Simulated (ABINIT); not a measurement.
## ZnO (zincite) in ABINIT: the effect of potentials

The system is ZnO (zincite).

```xyz
4
Lattice="3.2493 0.0000 0.0000 -1.6247 2.8140 0.0000 0.0000 0.0000 5.2057" Properties=species:S:1:pos:R:3 pbc="T T T"
Zn    1.6247    0.9380    0.0000
Zn    0.0000    1.8760    2.6029
O     0.0000    1.8760    4.5759
O     1.6247    0.9380    1.9730
```

Alike in all runs:

```yaml
Program: ABINIT 10.8.3 (patched build)
Task: single point
Functional: r2SCAN
k_mesh: 7 × 7 × 4
Occupations: fermi-dirac, width 0.05 eV
Spin: no spin polarisation
```

Question: One run gave: gap on the mesh 1.06 eV; pressure -0.8 GPa. Which potentials did it use?
A. PseudoDojo NC SR PBE v0.4.1 standard
B. Unnamed-code PAW PBE default generated set, frozen core
C. JTH PAW PBE v2.0
D. SG15 NC PBE v1.2

Answer: A.

```tsv
potentials	cutoff	gap on the mesh (eV)	pressure (GPa)
Unnamed-code PAW PBE default generated set, frozen core	517 eV	1.24	-1.2
JTH PAW PBE v2.0	762 eV	1.21	-1.2
SG15 NC PBE v1.2	1361 eV	1.27	-0.6
PseudoDojo NC SR PBE v0.4.1 standard	1361 eV	1.06	-0.8
```

Caveats: the PAW data sets were made with another functional, which shifts forces and pressure a little (some runs); the potentials were made for another functional, which shifts forces and pressure (some runs); the atomic spheres overlap (some runs); a meta-GGA on potentials with a model core is unreliable (some runs).

The runs don't all hold the same shells in valence.

Cost: 4 timed runs behind this (r2SCAN single point; inputs of 4 atoms) needed 55 s to 4.6 min of wall time each, on 4 MPI ranks of Arm Neoverse V2. Launch command: `mpirun --bind-to none -np 4 abinit run.abi > log 2>&1`. The hosts were shared, so the times are rough.
